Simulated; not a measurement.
What is wrong with this input? (BRh)

The input below was meant for crystalline BRh, with PBE, plane waves and PAW.

```yaml
crystal:
  lattice:
    - [3.3770702812, 0.0, 0.0]
    - [-1.6885351406, 2.9246286539, 0.0]
    - [0.0, 0.0, 4.09568486]
  atoms:
    - { symbol: B, position: [0.0, 0.0, 0.0] }
    - { symbol: B, position: [0.0, 0.0, 0.5] }
    - { symbol: Rh, position: [0.6666666667, 0.3333333333, 0.75] }
    - { symbol: Rh, position: [0.3333333333, 0.6666666667, 0.25] }
basis:
  ecutwfc: 420
kpoints:
  mp_grid: { grid: [15, 15, 10] }
hamiltonian:
  xc: gga
scf:
  occupations: { method: gaussian, width: 0.1 }
output:
  forces: true
  stress: true
  eigenvalues: true
```

From the log:

```text
Error: YAML parse error: error: line 16 column 7: hamiltonian.xc: unknown variant `gga`, expected one of `lda`, `lda-pw`, `pw92`, `pbe`, `pbesol`, `rpbe`, `revpbe`, `blyp`, `pbe0`, `revpbe0`, `b3lyp`, `b3lyp5`, `hse06`, `wpbeh`, `hiss`, `lc_wpbe`, `cam_b3lyp`, `hf`, `r2scan`, `r2scanh`, `r2scan0`, `r2scan50`
  --> <input>:16:7
   |
14 |   mp_grid: { grid: [15, 15, 10] }
15 | hamiltonian:
16 |   xc: gga
   |       ^ hamiltonian.xc: unknown variant `gga`, expected one of `lda`, `lda-pw`, `pw92`, `pbe`, `pbesol`, `rpbe`, `revpbe`, `blyp`, `pbe0`, `revpbe0`, `b3lyp`, `b3lyp5`, `hse06`, `wpbeh`, `hiss`, `lc_wpbe`, `cam_b3lyp`, `hf`, `r2scan`, `r2scanh`, `r2scan0`, `r2scan50`
17 | scf:
18 |   occupations: { method: gaussian, width: 0.1 }
   |
```

Task: What is the cause?
A. A Hubbard U on a shell that the atom lacks
B. Starting moments far too small
C. A cutoff far under the potentials' need
D. A functional's name that the program doesn't know
E. A total moment locked at a wrong value

Result: D. The name isn't in the program's list. The cure is a listed name.

Mended input, as a difference:

```diff
 hamiltonian:
-  xc: gga
+  xc: pbe
```

With the mended input the run converges and gives a pressure of 3.36 GPa, no gap.